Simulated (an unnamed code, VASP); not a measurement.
**CsH: VASP beside the unnamed code**

The input INCAR:

```
  ALGO = Normal
  EDIFF = 1E-8
  ENCUT = 520
  GGA = PE
  ISIF = 2
  ISMEAR = -1
  LASPH = True
  LCHARG = False
  LEFG = True
  LREAL = False
  LWAVE = False
  NBANDS = 12
  NELM = 100
  PREC = Accurate
  SIGMA = 0.02
```

Contents of KPOINTS:

```
k-points
0
Gamma
  8 8 8
```

The input POSCAR:

```
CsH
1.0
    0.0000000000      3.1234741258      3.1234741258
    3.1234741258      0.0000000000      3.1234741258
    3.1234741258      3.1234741258      0.0000000000
Cs H
1 1
Direct
    0.0000000000      0.0000000000      0.0000000000
    0.5000000000      0.5000000000      0.5000000000
```

Input for the unnamed code:

```yaml
crystal:
  lattice:
    - [0.0, 3.1234741258, 3.1234741258]
    - [3.1234741258, 0.0, 3.1234741258]
    - [3.1234741258, 3.1234741258, 0.0]
  atoms:
    - { symbol: Cs, position: [0.0, 0.0, 0.0] }
    - { symbol: H, position: [0.5, 0.5, 0.5] }
kpoints:
  mp_grid: { grid: [8, 8, 8] }
scf:
  occupations: { method: fermi_dirac, width: 0.02 }
hamiltonian:
  xc: pbe
  pseudopotentials: { kind: all_electron, datasets: crystal }
output:
  forces: true
  stress: true
  eigenvalues: true
  efg: { contact_densities: true }
```

Change from the starting cell: volume scaled by 0.9405, crystal datasets.

Alike in both runs: task electric field gradients; functional PBE; k mesh 8 × 8 × 8; occupations fermi-dirac, width 0.02 eV; no spin polarisation.

```csv
,VASP,unnamed code
version,VASP 6.6.1,unnamed code
potentials or method,"VASP PAW PBE potentials, release 64 (Cs_sv, H)","all-electron PAW with datasets made for the crystal, scalar-relativistic"
plane-wave cutoff (eV),520,see its input
```

VASP gave:

| Item | Value |
| --- | --- |
| gap on the k mesh at the Fermi level (eV) | 2.24 |
| pressure (GPa) | 1.0 |
| Vzz of the field gradient on the site that differs most (V/Å²) | 0.0 |

Task: What did the unnamed code give for the same quantities?

Result: gap on the k mesh at the Fermi level (eV): 2.26; pressure (GPa): 1.0; Vzz of the field gradient on the site that differs most (V/Å²): 0.0.

The unnamed code ran all-electron here, so the differences hold the error of VASP's frozen core and of both bases. The unnamed code warned: «gradients_without_spin_orbit».

Caveats: spin-orbit coupling is left out, which moves the levels of the heavy elements. A k mesh can miss the band edges.
